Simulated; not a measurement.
MnRh:

```
CELL_PARAMETERS angstrom
3.04400 0.00000 0.00000
0.00000 3.04400 0.00000
0.00000 0.00000 3.04400
ATOMIC_POSITIONS crystal
Rh 0.50000 0.50000 0.50000
Mn 0.00000 0.00000 0.00000
```

Base run:

```yaml
Program: an electronic-structure code
Functional: PBEsol
Potentials_or_basis: built-in PAW
Cutoff: "420 eV (not typed: the program's choice for these potentials)"
k_mesh: 9 × 9 × 9
Occupations: fermi-dirac, width 0.05 eV
Spin: collinear spin, ferrimagnetic start
Starting_moments: "[0.6, -2.0] μB"
```

Its results: band gap on the k mesh none (metal or under the smearing width); pressure -10.2 GPa.

Question: The run is repeated on the same cell with these changes: spin from collinear spin, ferrimagnetic start to no spin polarisation. What comes out?

Answer: Band gap on the k mesh none (metal or under the smearing width); pressure -27.6 GPa.

Caveats: the PAW data sets come from PBE, with cores solved anew for the run's functional, which leaves a small shift of forces and pressure; the starting moments weren't kept (some runs).

Of two timed runs behind this (PBEsol single point; inputs of 2 atoms), the shorter took 0.81 s of wall time and the longer 2.9 s, on 2 threads of Arm Neoverse V2. The hosts were shared, and the program was a development build.
